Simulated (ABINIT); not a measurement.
The system is NbRh.

```
Rh Nb
1.0
     2.84200    0.00000    0.00000
     0.00000    2.84200    0.00000
     0.00000    0.00000    3.80900
Rh Nb
1 1
Cartesian
  1.4210 1.4210 1.9045
  0.0000 0.0000 0.0000
```

| Quantity | Value |
| --- | --- |
| Program | ABINIT 10.8.3 (patched build) |
| Task | relaxation of cell and atoms |
| Functional | r2SCAN |
| Potentials or basis | JTH PAW PBE v2.0 |
| Cutoff | 517 eV |
| k mesh | 6 × 6 × 5 |
| Occupations | fermi-dirac, width 0.05 eV |
| Spin | no spin polarisation |

At the start: pressure 4.7 GPa; volume 15.38 Å³/atom.

Q: Where does the relaxation end?

A: Over 7 steps the energy falls by 8.1 meV/atom and the volume is 15.67 Å³/atom (+1.8 %); space group P4/mmm (No. 123, to 0.05 Å).

Step by step:
```csv
step,energy change (eV),largest force (eV/Å),pressure (GPa),volume (Å³)
1,0.0000,0.0000,4.72,30.77
2,-0.0100,0.0000,1.12,31.21
3,-0.0124,0.0000,-0.42,31.41
4,-0.0141,0.0000,-0.99,31.48
5,-0.0157,0.0000,-1.03,31.47
6,-0.0161,0.0000,-0.43,31.39
7,-0.0161,0.0000,0.02,31.33
```

Final structure:
```
Rh Nb
1.0
     2.83286    0.00000    0.00000
     0.00000    2.83286    0.00000
     0.00000    0.00000    3.90417
Rh Nb
1 1
Direct
  0.50000 0.50000 0.50000
  0.00000 0.00000 0.00000
```

Caveat: the k mesh is coarse (spacing up to 0.37 Å⁻¹), so the values aren't converged; the PAW data sets were made with another functional, which shifts forces and pressure a little.

Time and hardware: the r2SCAN cell relaxation behind this (2 atoms in its input) took 2.7 min of wall time on one thread of AMD EPYC 9R45 (Zen 5). Command: `abinit run.abi > log 2>&1`. The host was shared with other jobs.
